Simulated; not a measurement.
Debugging a calculation of SiO₂

Intended: SiO₂, PBE, plane waves and PAW. The input:

```yaml
crystal:
  lattice:
    - [3.9755720963, 2.29529762, 2.6165425814]
    - [-3.9755720963, 2.29529762, 2.6165425814]
    - [0.0, -4.59059524, 2.6165425814]
  atoms:
    - { symbol: Si, position: [0.7181490406, 0.2762735071, 0.5401166724] }
    - { symbol: Si, position: [0.5231889102, 0.7136900736, 0.2835035047] }
    - { symbol: Si, position: [0.2845664629, 0.4674336306, 0.717097989] }
    - { symbol: O, position: [0.33115668, 0.6828142708, 0.5323141901] }
    - { symbol: O, position: [0.5256636897, 0.3294555131, 0.7191383511] }
    - { symbol: O, position: [0.6804981527, 0.5263610498, 0.3057466933] }
    - { symbol: O, position: [0.008122036, 0.3418535655, 0.6963758035] }
    - { symbol: O, position: [0.6689356728, 0.0231989044, 0.3105658667] }
    - { symbol: O, position: [0.361306517, 0.7031476321, 0.0034689339] }
basis:
  ecutwfc: 420
kpoints:
  mp_grid: { grid: [6, 6, 6] }
hamiltonian:
  xc: pbe
scf:
  occupations: { method: gaussian, width: 0.02 }
output:
  forces: true
  stress: true
  eigenvalues: true
relax:
  adjacent_minimum: "off"
  f_tol: 0.005
  max_steps: 1
  cell: { stress_tol: 0.05 }
```

Command:

```bash
dft run input.yaml --threads 2 --pin off --max-ram 5120MiB --backend cpu --events-out ev --progress --plain --runs-dir out
```

The program printed (HF is the Harris–Foulkes energy, dr2 the density residual in eV):

```text
Pseudopotential: Si, paw, valence charge 4, recommended cutoff 420 eV (normal)
Pseudopotential: O, paw, valence charge 6, recommended cutoff 420 eV (normal)
Crystal: 9 atoms, lattice volume = 143.258 Å³
Basis set: ecut = 420 eV, 2799 PW (Γ), exchange–correlation on 72×72×72 points (8 copies of the dense FFT grid, shifted against one another)
Bands: 33, of which v1, the nominal top of the filled ones, is band 24 counted from 1 (23 counted from 0)
Symmetry: 1 space group operations
Space group: P1 (ITA 1), of the structure as read, at distance tolerance 5.2e-5 Å
k-points: 112 of 216 (time reversal used)
Initial density: superposition of atomic densities, corrected by the library's trained network
SCF iter   1: HF=-5317.947003 eV  Δρ=2.52e-3  dr2=7.14e-3
SCF iter   2: HF=-5317.947720 eV  Δρ=1.24e-3  dr2=1.75e-3
SCF iter   3: HF=-5317.948450 eV  Δρ=5.52e-4  dr2=3.82e-4
SCF iter   4: HF=-5317.948434 eV  Δρ=1.27e-4  dr2=2.56e-5
   ...
SCF iter   8: HF=-5317.948291 eV  Δρ=3.17e-6  dr2=1.13e-8
SCF iter   9: HF=-5317.948291 eV  Δρ=1.01e-6  dr2=1.23e-9
SCF iter  10: F=-5317.948291 eV  HF=-5317.948291 eV  Δρ=2.23e-7  dr2=8.10e-11
SCF 1 converged in 10 iterations: F = -5317.948291 eV  dr2 = 8.10e-11
relax step   1: F+E_penalty+E_count = -5317.94829118 eV  Δ(F+E_penalty+E_count) = +0.000e0 eV  max|allowed force component| = 1.719e1 eV/Å  Δτ_max = 0.0000 Å  P = +11.440 GPa  Ω = 143.258 Å³  (10 SCF iters, accepted)
Step failed. What follows is not a result of the run: it is the report of the last solve that finished, which converged after 10 SCF iterations.
Free energy (F): -5317.948291 eV
E sigma→0 (E₀):  -5317.948291 eV
Fermi energy:    3.407544 eV
--- Forces (eV/Å), atoms counted from 1 ---
  atom   1  Si     1.81906132     6.99457019    -2.18036201
  atom   2  Si   -15.24878354     0.23553853     0.47544915
  atom   3  Si    -3.87472563     2.08952381     7.52928984
  atom   4  O     -0.29210553     2.87516001    -0.98144355
  atom   5  O      1.12218538    -3.61398745    -0.26918065
  atom   6  O     17.19065865    -4.24129562     0.59039650
  atom   7  O     -0.99522916    -2.59013761    -3.61637047
  atom   8  O     -0.37839913    -1.73288153     1.69136914
  atom   9  O      0.65733914    -0.01648401    -3.23914093
--- Stress (GPa, compression-positive) ---
       32.749495       4.542205       5.810019
        4.542210       0.154362       3.102261
        5.810017       3.102256       1.415258
  P = ⅓ Tr σ = 11.4397 GPa (114.397 kbar)
```

Question: What is the cause?
A. Two atoms' positions swapped
B. A relaxation cut at too few steps
C. No spin polarisation on a magnet
D. A total moment locked at a wrong value
E. Lattice vectors in bohr read as angstrom

Answer: B. Forces or stress still stood over their tolerances at the last step allowed. The cure is more steps.

Mended input, as a difference:

```diff
 relax:
-  max_steps: 1
+  max_steps: 100
```

With the mended input the run converges and gives a pressure of 0.01 GPa, a gap on the mesh of 5.57 eV.

Time of the mended run: 120 s on 2 threads of Intel(R) Xeon(R) 6975P-C (Granite Rapids), with other jobs on the host, peak memory 0.72 GiB.

This form isn't the usual stable structure of the compound.